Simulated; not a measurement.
Deforming Ra

```yaml
crystal:
  lattice:
    - [-2.57400, 2.57400, 2.57400]
    - [2.57400, -2.57400, 2.57400]
    - [2.57400, 2.57400, -2.57400]
  atoms:
    - { symbol: Ra, position: [0.00000, 0.00000, 0.00000] }
```

The cell is COD entry 1509139, as deposited and not checked against the literature; nothing was relaxed.

Spin–orbit coupling is left out, though it moves levels of the heavy atoms by tenths of an eV or more.

These are results of DFT, PBE, all-electron LAPW, scalar-relativistic, not measurements.

Settings: a Γ-centred 11×11×11 k mesh, Fermi–Dirac smearing of 0.03 eV, basis error target 0.25 meV/atom, no spin polarisation.

The unchanged cell is at 0.27 GPa, so energy changes include a term −P ΔV where the volume moves.

In a metal, stresses and small energies carry noise from the k mesh.

x, y and z are the Cartesian axes of the cell as listed; fractional coordinates follow a strain, and an engineering shear is twice the off-diagonal strain component.

(1) With this change (xy engineering shear strain of -3 %), what becomes of the energy and stress?

(2) With this change (x and y strained by +2 %, z held), what becomes of the energy and stress?

Answers

(1) Energy change +2 meV/atom; stress change (xx, yy, zz, yz, xz, xy) 0.00, 0.00, 0.02, 0.00, 0.00, 0.35 GPa, compression positive.

(2) Energy change -2 meV/atom; stress change (xx, yy, zz, yz, xz, xy) -0.34, -0.34, -0.28, 0.00, 0.00, 0.00 GPa, compression positive.

Timing: 3 timed runs behind this needed 8.6 to 15 s of wall time each, on one thread (processor not recorded). The program was a development build.
